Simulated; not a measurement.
Runs of the program on AlN. It takes space group P6_3mc (No. 186, hexagonal). Conventional cell: a = 3.113 Å, b = 3.113 Å, c = 4.981 Å, α = 90.00°, β = 90.00°, γ = 120.00°. Al (site symmetry 3m) has 4 N at 1.89 Å as nearest neighbours. N (site symmetry 3m) has 4 Al at 1.89 Å as nearest neighbours.

| task | level | cutoff (eV) | gap on the mesh (eV) | pressure (GPa) | V0 of scaled cells (Å³/atom) | B0 (GPa) | largest force (eV/Å) |
| --- | --- | --- | --- | --- | --- | --- | --- |
| equation of state | LDA | - | - | - | 10.21 | 211 | - |
| band structure | PBEsol | 346 | 4.14 | (a) | - | - | 0.13 |
| band structure | r2SCAN | 346 | 4.89 | -0.9 | - | - | 0.12 |
| equation of state | r2SCAN | - | - | - | 10.41 | 211 | - |
| equation of state | PBEsol | - | - | - | 10.46 | 201 | - |
| band structure | PBE | 346 | 4.22 | (b) | - | - | 0.13 |
| band structure | LDA | 346 | 4.24 | -4.6 | - | - | 0.12 |

Alike in all rows: potentials or basis all-electron LAPW, scalar-relativistic; no spin polarisation; cell as given; k mesh 10 × 10 × 6; smearing fermi-dirac 0.05 eV; basis error allowed 0.002 eV/atom.

Fill in the values left out.

(a) 0.1; (b) 3.6.

Caveats: the cell was scaled at fixed shape and fractional positions, which overstates the stiffness of a crystal with free parameters, most of all of layers and chains (some runs).

Cost: 7 timed runs behind this (inputs of 4 atoms) needed 15 s to 2.9 min of wall time each (median 16 s), on 2 threads of AMD EPYC 7B13 (Zen 3) or AMD EPYC 7R43 (Zen 3). For example: LDA band structure, 15 s; PBE band structure, 16 s; PBEsol equation of state, 2.4 min; r2SCAN equation of state, 2.9 min. Each time covers all that its run computed. The hosts were shared, and the program was a development build.
